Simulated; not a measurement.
Crystal: Ti3In.

```
CELL_PARAMETERS angstrom
-2.04427 2.04427 4.36737
2.04427 -2.04427 4.36737
2.04427 2.04427 -4.36737
ATOMIC_POSITIONS crystal
In 0.00000 0.00000 0.00000
Ti 0.50000 0.50000 0.00000
Ti 0.25000 0.75000 0.50000
Ti 0.75000 0.25000 0.50000
```

The cell comes from a database or a generator and needn't be the stable form of this composition.

```yaml
Program: an electronic-structure code
Task: relaxation of cell and atoms
Functional: PBEsol
Potentials_or_basis: built-in PAW
Cutoff: "420 eV (not typed: the program's choice for these potentials)"
k_mesh: 9 × 9 × 9
Occupations: fermi-dirac, width 0.05 eV
Spin: no spin polarisation
```

At the start: volume 18.25 Å³/atom.

How do energy, volume and symmetry change on relaxing?

It ends after 5 steps and the volume is 17.46 Å³/atom (-4.3 %); space group I4/mmm (No. 139, to 0.05 Å).

The path:
```tsv
step	energy change (eV)	largest force (eV/Å)	volume (Å³)
1	0.0000	0.0000	73.01
2	-0.0491	0.0000	70.14
3	-0.0497	0.0000	69.83
4	-0.0497	0.0000	69.85
5	-0.0493	0.0000	69.85
```

Final structure:
```yaml
crystal:
  lattice:
    - [-2.01120, 2.01120, 4.31709]
    - [2.01120, -2.01120, 4.31709]
    - [2.01120, 2.01120, -4.31709]
  atoms:
    - { symbol: In, position: [0.00000, 0.00000, 0.00000] }
    - { symbol: Ti, position: [0.50000, 0.50000, 0.00000] }
    - { symbol: Ti, position: [0.25000, 0.75000, 0.50000] }
    - { symbol: Ti, position: [0.75000, 0.25000, 0.50000] }
```

Caveat: the plane-wave basis is chosen anew once the cell has moved, so the energies of steps on either side of that aren't comparable; the PAW data sets come from PBE, with cores solved anew for the run's functional, which leaves a small shift of forces and pressure.

Run time: the PBEsol cell relaxation behind this (4 atoms in its input) needed 29 s (wall time) on 2 threads of Arm Neoverse V2, with a peak memory of 0.46 GiB. Command: `dft run input.yaml --threads 2 --pin off --max-ram 5632MiB --backend cpu --events-out ev --progress --plain --runs-dir out`. The host was shared with other jobs. The program was a development build.
